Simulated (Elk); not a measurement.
# SnO2 (I4/m) in Elk: single point with PBE

Aim: the single point of SnO2 with PBE.

Everything below comes from runs of Elk 11.2.3 (patched build). Logs are shortened: lines on timing, memory, paths and dates and some standing lists are left out, and cuts for length are marked.

## Step 1: The structure

The structure is tetragonal, space group I4/m (No. 87). Conventional cell: a = 10.747 Å, b = 10.747 Å, c = 3.232 Å, α = 90.00°, β = 90.00°, γ = 90.00°. Sn (site symmetry m) is surrounded by 6 O at 2.06 to 2.14 Å. O (site symmetry m) has 3 Sn at 2.11 to 2.14 Å as nearest neighbours. Around O (site symmetry m) lie 3 Sn at 2.06 to 2.11 Å.

Measurements of this composition are mostly on another form, of space group No. 136.

## Step 2: Single point, PBE

Input file elk.in:

```
tasks
  0

xctype
  20

rgkmax
  8.0

gmaxvr
  14.0

lmaxapw
  10

lmaxo
  10

nrmtscf
  1.5

nempty
  8

epspot
  1e-06

epsengy
  1e-05

maxscl
  120

stype
  3

swidth
  0.001837466

tforce
  .true.

sppath
  './'

avec
  -10.15408428271 10.15408428271 3.05423772358
  10.15408428271 -10.15408428271 3.05423772358
  10.15408428271 10.15408428271 -3.05423772358

atoms
  2
  'Sn.in'
  4
  0.3510765000 0.8310675000 0.1821440000   0.000 0.000 0.000
  0.8310675000 0.6489235000 0.4799910000   0.000 0.000 0.000
  0.1689325000 0.3510765000 0.5200090000   0.000 0.000 0.000
  0.6489235000 0.1689325000 0.8178560000   0.000 0.000 0.000
  'O.in'
  8
  0.2056015000 0.1549285000 0.3605300000   0.000 0.000 0.000
  0.8450715000 0.2056015000 0.0506730000   0.000 0.000 0.000
  0.7943985000 0.8450715000 0.6394700000   0.000 0.000 0.000
  0.1549285000 0.7943985000 0.9493270000   0.000 0.000 0.000
  0.1610445000 0.5429605000 0.7040050000   0.000 0.000 0.000
  0.5429605000 0.8389555000 0.3819160000   0.000 0.000 0.000
  0.4570395000 0.1610445000 0.6180840000   0.000 0.000 0.000
  0.8389555000 0.4570395000 0.2959950000   0.000 0.000 0.000

ngridk
  9 9 9
```

Input file Sn.in:

```
 'Sn'                                       : spsymb
 'tin'                                      : spname
  -50.0000                                  : spzn
   216395.0922                              : spmass
  0.282843E-06    2.1500    49.2770    600    : rminsp, rmt, rmaxsp, nrmt
  17                                        : nstsp
   1   0   1   2.00000  T                   : nsp, lsp, ksp, occsp, spcore
   2   0   1   2.00000  T
   2   1   1   2.00000  T
   2   1   2   4.00000  T
   3   0   1   2.00000  T
   3   1   1   2.00000  T
   3   1   2   4.00000  T
   3   2   2   4.00000  T
   3   2   3   6.00000  T
   4   0   1   2.00000  T
   4   1   1   2.00000  F
   4   1   2   4.00000  F
   4   2   2   4.00000  F
   4   2   3   6.00000  F
   5   0   1   2.00000  F
   5   1   1   1.00000  F
   5   1   2   1.00000  F
   1                                        : apword
    0.1500   0  F                           : apwe0, apwdm, apwve
   0                                        : nlx
   5                                        : nlorb
   0   2                                    : lorbl, lorbord
    0.1500   0  F                           : lorbe0, lorbdm, lorbve
    0.1500   1  F
   1   2                                    : lorbl, lorbord
    0.1500   0  F                           : lorbe0, lorbdm, lorbve
    0.1500   1  F
   2   2                                    : lorbl, lorbord
    0.1500   0  F                           : lorbe0, lorbdm, lorbve
    0.1500   1  F
   1   2                                    : lorbl, lorbord
    0.1500   0  F                           : lorbe0, lorbdm, lorbve
   -3.1993   0  T
   2   2                                    : lorbl, lorbord
    0.1500   0  F                           : lorbe0, lorbdm, lorbve
   -0.9327   0  T
```

Input file O.in:

```
 'O'                                        : spsymb
 'oxygen'                                   : spname
  -8.00000                                  : spzn
   29165.12205                              : spmass
  0.707107E-06    1.4900    30.4661    300    : rminsp, rmt, rmaxsp, nrmt
   4                                        : nstsp
   1   0   1   2.00000  T                   : nsp, lsp, ksp, occsp, spcore
   2   0   1   2.00000  F
   2   1   1   2.00000  F
   2   1   2   2.00000  F
   1                                        : apword
    0.1500   0  F                           : apwe0, apwdm, apwve
   0                                        : nlx
   3                                        : nlorb
   0   2                                    : lorbl, lorbord
    0.1500   0  F                           : lorbe0, lorbdm, lorbve
    0.1500   1  F
   1   2                                    : lorbl, lorbord
    0.1500   0  F                           : lorbe0, lorbdm, lorbve
    0.1500   1  F
   0   2                                    : lorbl, lorbord
    0.1500   0  F                           : lorbe0, lorbdm, lorbve
   -0.8727   0  T
```

Potentials or basis: APW+lo.

Command:

```sh
OMP_NUM_THREADS=8 elk
```

INFO.OUT:

```text
┌─────────────────────────┐
│ Elk code version 11.2.3 │
└─────────────────────────┘

All units are atomic (Hartree, Bohr, etc.)

┌─────────────────────────────────────────────────┐
│ Ground-state run starting from atomic densities │
└─────────────────────────────────────────────────┘

Lattice vectors :
  -10.15408428       10.15408428       3.054237724
   10.15408428      -10.15408428       3.054237724
   10.15408428       10.15408428      -3.054237724

Reciprocal lattice vectors :
 -0.5410808203E-17  0.3093920206       1.028601222
  0.3093920206     -0.5410808203E-17   1.028601222
  0.3093920206      0.3093920206     -0.7058441770E-17

Unit cell volume      :    1259.633946
Brillouin zone volume :   0.1969224585

Muffin-tin inner radius fraction :   0.1000000000E-01

Nuclei treated as point charges

Species : 1 (Sn)
 parameters loaded from : Sn.in
 name : tin
 nuclear charge    :   -50.00000000
 electronic charge :    50.00000000
 atomic mass :    216395.0922
 muffin-tin radius :    2.150000000
 number of radial points in muffin-tin :    897
 inner part over the whole radius :   0.9987826121E-02
 number on inner part of muffin-tin    :    643
 approximate nuclear radius :   0.8828114845E-04
 number of mesh points to nuclear radius :    340
 atomic positions (lattice), magnetic fields (Cartesian) :
  1 :   0.35107650  0.33106750  0.18214400    0.00000000  0.00000000  0.00000000
  2 :  -0.16893250  0.14892350  0.47999100    0.00000000  0.00000000  0.00000000
  3 :   0.16893250 -0.14892350 -0.47999100    0.00000000  0.00000000  0.00000000
  4 :  -0.35107650 -0.33106750 -0.18214400    0.00000000  0.00000000  0.00000000

Species : 2 (O)
 parameters loaded from : O.in
 name : oxygen
 nuclear charge    :   -8.000000000
 electronic charge :    8.000000000
 atomic mass :    29165.12205
 muffin-tin radius :    1.490000000
 number of radial points in muffin-tin :    449
 inner part over the whole radius :   0.9950199953E-02
 number on inner part of muffin-tin    :    311
 approximate nuclear radius :   0.5115538663E-04
 number of mesh points to nuclear radius :    141
 atomic positions (lattice), magnetic fields (Cartesian) :
  1 :   0.20560150 -0.34507150  0.36053000    0.00000000  0.00000000  0.00000000
  2 :  -0.15492850 -0.29439850  0.05067300    0.00000000  0.00000000  0.00000000
  3 :  -0.20560150  0.34507150 -0.36053000    0.00000000  0.00000000  0.00000000
  4 :   0.15492850  0.29439850 -0.05067300    0.00000000  0.00000000  0.00000000
  5 :   0.16104450  0.04296050 -0.29599500    0.00000000  0.00000000  0.00000000
  6 :  -0.45703950  0.33895550  0.38191600    0.00000000  0.00000000  0.00000000
  7 :   0.45703950 -0.33895550 -0.38191600    0.00000000  0.00000000  0.00000000
  8 :  -0.16104450 -0.04296050  0.29599500    0.00000000  0.00000000  0.00000000

Total number of atoms per unit cell :   12
Total muffin-tin volume :    277.3695064
 ratio of muffin-tin to unit cell volume :   0.2201985007

Spin treatment :
 spin-unpolarised

Number of Bravais lattice symmetries :   16
Number of crystal symmetries         :    8
Crystal has inversion symmetry
Real symmetric eigensolver will be used

k-point grid :      9     9     9
k-point offset :    0.000000000       0.000000000       0.000000000
k-point set is reduced with full crystal symmetry group
Total number of k-points :      105

Muffin-tin radius times maximum |G+k| :    8.000000000
 using average radius
Maximum |G+k| for APW functions       :    4.678362573
Maximum (1/2)|G+k|²                   :    10.94353818
Maximum |G| for potential and density :    14.00000000
Constant for pseudocharge density :    8
 order of it for each species :   15  15
 order of it for pair densities of each species (exact exchange by exxq0 0: 19) :   15   9
Radial integration step length :    1

[... 85 lines left out ...]
   atom 5                    :    7.236632971     ( -0.4969625897E-06)
   atom 6                    :    7.236632971     ( -0.4969625897E-06)
   atom 7                    :    7.236632971     ( -0.4969625897E-06)
   atom 8                    :    7.236632971     ( -0.4969625897E-06)
 total in muffin-tins        :    243.9866101
 total calculated charge     :    263.9960395
 total charge                :    264.0000000
 error                       :   0.3960543507E-02

┌─────────────────┐
│ Loop number : 2 │
└─────────────────┘

Energies :
 Fermi                       :    -0.50943796713004E-01
 sum of occupied eigenvalues :     -15258.462139375
 electron kinetic            :      26621.597403258
 core electron kinetic       :      25539.750778084
 Coulomb                     :     -51211.446239821
 Coulomb potential           :     -40926.245046910
 nuclear-nuclear             :     -1961.8894581321
 electron-nuclear            :     -57613.274774113
 Madelung                    :     -30748.323716366
 xc potential                :     -953.81449572183
 exchange                    :     -718.57972838634
 correlation                 :     -13.018778190195
 electron entropic           :    -0.49807389719636E-11
 total energy                :     -25321.447343140
[... 18 lines left out ...]
   atom 4                    :    46.54696726     (  0.9941026050E-03)
  species : 2 (O)
   atom 1                    :    7.209627658     ( -0.4968552698E-06)
   atom 2                    :    7.209627658     ( -0.4968552698E-06)
   atom 3                    :    7.209627658     ( -0.4968552698E-06)
   atom 4                    :    7.209627658     ( -0.4968552698E-06)
   atom 5                    :    7.226330118     ( -0.4964779263E-06)
   atom 6                    :    7.226330118     ( -0.4964779263E-06)
   atom 7                    :    7.226330118     ( -0.4964779263E-06)
   atom 8                    :    7.226330118     ( -0.4964779263E-06)
 total in muffin-tins        :    243.9317002
 total calculated charge     :    263.9960436
 total charge                :    264.0000000
 error                       :   0.3956373339E-02

RMS change in Kohn-Sham potential (target) :   0.8786694404     (  0.1000000000E-05)
Absolute change in total energy (target)   :   0.6885558644     (  0.1000000000E-04)

[... 15 loops left out; their totals and residuals stand in TOTENERGY.OUT and RMSDVS.OUT ...]

┌──────────────────┐
│ Loop number : 18 │
└──────────────────┘

Energies :
 Fermi                       :     0.13654963007371
 sum of occupied eigenvalues :     -15238.822392717
 electron kinetic            :      26620.973852139
 core electron kinetic       :      25538.618781546
 Coulomb                     :     -51209.340260658
 Coulomb potential           :     -40908.183985590
 nuclear-nuclear             :     -1961.8894581321
 electron-nuclear            :     -57626.602552833
 Madelung                    :     -30755.248267863
 xc potential                :     -951.61225926622
 exchange                    :     -717.07718635151
 correlation                 :     -13.056690545529
 electron entropic           :    -0.81732775117289E-10
 total energy                :     -25318.500285416
[... 18 lines left out ...]
   atom 4                    :    46.88367266     (  0.9561693076E-03)
  species : 2 (O)
   atom 1                    :    6.794219628     ( -0.4863705394E-06)
   atom 2                    :    6.794219628     ( -0.4863705394E-06)
   atom 3                    :    6.794219628     ( -0.4863705394E-06)
   atom 4                    :    6.794219628     ( -0.4863705394E-06)
   atom 5                    :    6.821638107     ( -0.4850523663E-06)
   atom 6                    :    6.821638107     ( -0.4850523663E-06)
   atom 7                    :    6.821638107     ( -0.4850523663E-06)
   atom 8                    :    6.821638107     ( -0.4850523663E-06)
 total in muffin-tins        :    241.9981216
 total calculated charge     :    263.9961932
 total charge                :    264.0000000
 error                       :   0.3806783182E-02

RMS change in Kohn-Sham potential (target) :   0.8070943172E-08 (  0.1000000000E-05)
Absolute change in total energy (target)   :   0.7969858416E-05 (  0.1000000000E-04)

Convergence targets achieved

┌──────────────────┐
│ Loop number : 19 │
└──────────────────┘

Energies :
 Fermi                       :     0.13654962994382
 sum of occupied eigenvalues :     -15238.822392749
 electron kinetic            :      26620.973851839
 core electron kinetic       :      25538.618781265
 Coulomb                     :     -51209.340260288
 Coulomb potential           :     -40908.183985295
 nuclear-nuclear             :     -1961.8894581321
 electron-nuclear            :     -57626.602552380
 Madelung                    :     -30755.248267640
 xc potential                :     -951.61225929246
 exchange                    :     -717.07718634565
 correlation                 :     -13.056690545063
 electron entropic           :    -0.81732777871329E-10
 total energy                :     -25318.500285340
[... 18 lines left out ...]
   atom 4                    :    46.88367267     (  0.9561693089E-03)
  species : 2 (O)
   atom 1                    :    6.794219631     ( -0.4863701641E-06)
   atom 2                    :    6.794219631     ( -0.4863701641E-06)
   atom 3                    :    6.794219631     ( -0.4863701641E-06)
   atom 4                    :    6.794219631     ( -0.4863701641E-06)
   atom 5                    :    6.821638103     ( -0.4850521891E-06)
   atom 6                    :    6.821638103     ( -0.4850521891E-06)
   atom 7                    :    6.821638103     ( -0.4850521891E-06)
   atom 8                    :    6.821638103     ( -0.4850521891E-06)
 total in muffin-tins        :    241.9981216
 total calculated charge     :    263.9961932
 total charge                :    264.0000000
 error                       :   0.3806783191E-02

┌──────────────────────────────┐
│ Self-consistent loop stopped │
└──────────────────────────────┘

Warning : core states of species 1 leak from the muffin-tin :   0.9561693089E-03

Warning : forces by one radial function for each l from d on (see nxlo)

Wrote STATE.OUT

Warning : forces can be off the total's slope at a low rgkmax or by a GGA

Forces :
 species :    1 (Sn)
  atom :    1
   Hellmann-Feynman          :    -0.36512364   -0.05757208    0.00000000
   IBS                       :     0.36809809    0.05797311   -0.00000000
   total force               :     0.00297446    0.00040103   -0.00000000
   total magnitude           :     0.00300137
  atom :    2
   Hellmann-Feynman          :     0.05757208   -0.36512364    0.00000000
   IBS                       :    -0.05797311    0.36809809   -0.00000000
   total force               :    -0.00040103    0.00297446   -0.00000000
   total magnitude           :     0.00300137
  atom :    3
   Hellmann-Feynman          :    -0.05757208    0.36512364   -0.00000000
   IBS                       :     0.05797311   -0.36809809    0.00000000
   total force               :     0.00040103   -0.00297446    0.00000000
   total magnitude           :     0.00300137
  atom :    4
[... 30 lines left out ...]
  atom :    6
   Hellmann-Feynman          :    -0.02907387   -0.00538591    0.00000000
   IBS                       :     0.02996345    0.00718246   -0.00000000
   total force               :     0.00088958    0.00179654   -0.00000000
   total magnitude           :     0.00200473
  atom :    7
   Hellmann-Feynman          :     0.02907387    0.00538591   -0.00000000
   IBS                       :    -0.02996345   -0.00718246    0.00000000
   total force               :    -0.00088958   -0.00179654    0.00000000
   total magnitude           :     0.00200473
  atom :    8
   Hellmann-Feynman          :     0.00538591   -0.02907387    0.00000000
   IBS                       :    -0.00718246    0.02996345   -0.00000000
   total force               :    -0.00179654    0.00088958    0.00000000
   total magnitude           :     0.00200473
```

Wall time 32 min (8 threads of AMD EPYC 7R43 (Zen 3), shared host); peak memory 3.5 GiB.

What came out:

| Item | Value |
| --- | --- |
| Free energy | -688951.4904 eV |
| Largest force | 0.154 eV/Å |
| Band gap on the k mesh | 1.76 eV, indirect (least direct gap 1.86 eV) |

Forces on the atoms (eV/Å):
```
Sn   0.153  0.021  0.000
Sn  -0.021  0.153  0.000
Sn   0.021 -0.153  0.000
Sn  -0.153 -0.021  0.000
O    0.101  0.089  0.000
O    0.089 -0.101  0.000
O   -0.101 -0.089  0.000
O   -0.089  0.101  0.000
O    0.092 -0.046  0.000
O    0.046  0.092  0.000
O   -0.046 -0.092  0.000
O   -0.092  0.046  0.000
```

Caveat: spin-orbit coupling is left out, which moves the levels of the heavy elements; an odd mesh through Γ misses points on the zone boundary, where band edges often lie; forces at this basis size can be off by some per cent; some core charge leaks from the spheres.
